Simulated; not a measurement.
Runs of the program on CuO (Tenorite). The structure is monoclinic, space group C2/c (No. 15). The conventional cell has a = 4.684 Å, b = 3.423 Å, c = 5.129 Å, α = 90.00°, β = 99.54°, γ = 90.00°. Around Cu (site symmetry -1) lie 4 O at 1.95 to 1.96 Å. O (site symmetry 2) has 4 Cu at 1.95 to 1.96 Å as nearest neighbours.

```tsv
task	level	cell	k mesh	cutoff (eV)	gap on the mesh (eV)	V0 of scaled cells (Å³/atom)	B0 (GPa)
phonons	PBEsol	as given	8 × 8 × 5	420	none	-	-
equation of state	r2SCAN+D4	as given	10 × 10 × 5	500	-	9.98	(a)
relaxation of cell and atoms	revPBE+D3(BJ)	relaxed	10 × 10 × 5	420	none	-	-
equation of state	rPW86-PBE+rVV10	as given	10 × 10 × 5	420	-	10.59	163
```

Alike in all rows: potentials or basis built-in PAW; no spin polarisation; smearing fermi-dirac 0.05 eV.

Question: Estimate the missing entries.

Answer: (a) 192.

Caveats: the run has no spin polarisation; semilocal functionals often make such compounds metallic where correlation or magnetic order opens a gap, which also shifts bond lengths (some runs); the PAW data sets come from PBE, with cores solved anew for the run's functional, which leaves a small shift of forces and pressure (some runs); the cell was scaled at fixed shape and fractional positions, which overstates the stiffness of a crystal with free parameters, most of all of layers and chains (some runs); the PAW data sets were made with another functional, which shifts forces and pressure a little (some runs); the plane-wave basis is chosen anew once the cell has moved, so the energies of steps on either side of that aren't comparable (some runs); pairwise dispersion overbinds metals, which lowers pressure and volume (some runs).

A gap of «none» marks a metal or a gap under the smearing width.

Runs at the PBE level aren't shown here.

Run times: 4 timed runs behind this took 42 s to 2.1 min of wall time each, on 2 threads of Intel Xeon Platinum 8259CL (Skylake/Cascade Lake). Of these: PBEsol phonon run, 71 s; r2SCAN+D4 equation of state (4 atoms), 91 s; revPBE+D3(BJ) cell relaxation (4 atoms), 2.1 min. Launch command of the longest: `dft run input.yaml --threads 2 --pin off --max-ram 5120MiB --backend cpu --events-out ev --progress --plain --runs-dir out`. The times give a sense of scale, and aren't a controlled comparison. The hosts were shared with other jobs. The program was a development build.
